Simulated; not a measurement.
Relaxed bulk Hf$_{2}$Au, space group I4/mmm (No. 139):

```
CELL_PARAMETERS angstrom
-1.62597 1.62597 5.85942
1.62597 -1.62597 5.85942
1.62597 1.62597 -5.85942
ATOMIC_POSITIONS crystal
Hf 0.33762 0.33762 0.00000
Hf 0.66238 0.66238 0.00000
Au 0.00000 0.00000 0.00000
```

Miller indices refer to the conventional cell of I4/mmm (No. 139), a = 3.252 Å, b = 3.252 Å, c = 11.719 Å, α = 90.00°, β = 90.00°, γ = 90.00°.

The (001) slab of 6 planes, 9.8 Å thick with 15 Å of vacuum as cut; outer planes Au (top) and Hf (bottom).

Level of theory: DFT PBE, scalar-relativistic, plane waves, PAW. Cutoff 420 eV; k points 11×11×1 on the computed 6-atom cell (Γ-centred); Gaussian smearing, width 0.10 eV; no spin polarisation. The cell repeats along c with a dipole correction in the vacuum.

Results for the relaxed slab:

For the relaxed slab, the surface energy (mean of both faces) is 1.58 J/m². The work function is 4.51 eV (top), 3.83 eV (bottom) and the dipole of the slab along +c, per cell is -0.0397 e·Å.

Relaxation lowers the energy by 0.086 J/m² a face; the largest move is 0.168 Å.

| plane (bottom to top) | atoms | spacing to next, bulk (Å) | relaxed (Å) | change (%) |
| --- | --- | --- | --- | --- |
| 1 | Hf | 2.054 | 1.966 | -4.3 |
| 2 | Hf | 1.903 | 1.897 | -0.3 |
| 3 | Au | 1.903 | 1.912 | +0.5 |
| 4 | Hf | 2.054 | 2.076 | +1.1 |
| 5 | Hf | 1.903 | 1.699 | -10.7 |
| 6 | Au |  |  |  |

Slabs this thin can still miss converged surface energies by a few hundredths of a J/m² and work functions by about a tenth of an eV.

Spin-orbit coupling is left out, which matters for the bands of heavy elements.

Worked out: the slab's 6 atoms lie 2.088 eV above the same atoms in the bulk. Shared over two faces of 10.58 Å² this is 98.7 meV/Å², and 1 eV/Å² is 16.02 J/m², which gives 1.58 J/m². The top two spacings change in opposite senses (-10.7 and +1.1 %). The faces differ by 0.68 eV because the slab carries a dipole: a dipole layer of p per area A shifts the vacuum level by e·p/(ε0·A) = 180.95 V·Å × 0.0397 e·Å / 10.58 Å² = 0.68 eV.

The two faces differ mainly in how they complete the Hf-Au bonding. Gold is much the more electronegative partner and draws charge from hafnium, so an outer Au plane leaves negative charge outermost and raises the work function to 4.51 eV, against 3.83 eV on the Hf face. The sign of the slab dipole agrees. The Au-terminated value still lies well below that of elemental gold, probably because the surface is a single open Au layer over electropositive Hf.

Both outer spacings contract, as is usual for open metal surfaces, but the Au plane moves in far more. With Au atoms 3.252 Å apart in the plane, lateral Au-Au bonding is weak, and the lost Hf neighbours are probably compensated by shorter, stronger bonds to the Hf plane below. The inner spacings change little, so the structural response is largely confined to the outer layers. The mean surface energy measures the cost of this Hf/Au cleavage, but doesn't show which face is the more stable or whether parting adjacent Hf planes would cost less.

Wall times, where recorded: PBE single point (2 runs, 3 to 6 atoms), 15 to 32 s each; PBE relaxation (6 atoms), 3.3 min; PBE cell relaxation (3 atoms), 5.5 min. They ran on 2 threads of Arm Neoverse V1. Launch command: `dft run input.yaml --threads 2 --pin off --max-ram 5632MiB --backend cpu --events-out ev --progress --plain --runs-dir out`. This isn't a like-for-like benchmark. The hosts were shared, and the program was a development build.
